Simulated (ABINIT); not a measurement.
Crystal: W.

```
W
1.0
     2.80966    0.00000    0.00000
     0.00000    4.86387    0.00000
     0.00000    0.00000    4.92370
W
4
Cartesian
  2.2285 4.5567 3.6928
  0.5811 2.1247 3.6928
  0.5811 0.3072 1.2309
  2.2285 2.7391 1.2309
```

This isn't the form of W at room conditions, which is bcc.

| Item | Value |
| --- | --- |
| Program | ABINIT 10.8.3 (patched build) |
| Task | single point |
| Functional | PBE |
| Potentials or basis | JTH PAW PBE v2.0 |
| Cutoff | 435 eV |
| k mesh | 9 × 6 × 6 |
| Occupations | fermi-dirac, width 0.05 eV |
| Spin | no spin polarisation |

On this cell: pressure -3.4 GPa; largest force 0.098 eV/Å; band gap on the k mesh none (metal or under the smearing width).

The same run follows on a disturbed copy (atoms moved at random, drawn with an rms of 0.05 Å):

```
W
1.0
     2.80966    0.00000    0.00000
     0.00000    4.86387    0.00000
     0.00000    0.00000    4.92370
W
4
Cartesian
  2.2591 4.5191 3.7002
  0.5948 2.1313 3.7488
  0.6097 0.2799 1.2206
  2.2833 2.7304 1.2373
```

Problem. What changes?

Solution. The energy (extrapolated to zero smearing) moves by +9.8 meV/atom; pressure -2.6 GPa; largest force 0.826 eV/Å; band gap on the k mesh none (metal or under the smearing width).

Forces in eV/Å, atoms in the order of the input:
```
W   -0.061  0.544 -0.236
W    0.217 -0.478 -0.638
W    0.088  0.195  0.410
W   -0.244 -0.261  0.463
```

Stress tensor (GPa, compression positive):
```
-2.23  0.37  0.45
 0.37 -2.30 -0.62
 0.45 -0.62 -3.28
```

Of two timed runs behind this (PBE single point; inputs of 4 atoms), the shorter took 2.5 min of wall time and the longer 7.3 min, on one thread of Arm Neoverse V1. Launch command: `abinit run.abi > log 2>&1`. The hosts were shared, so the times are rough.
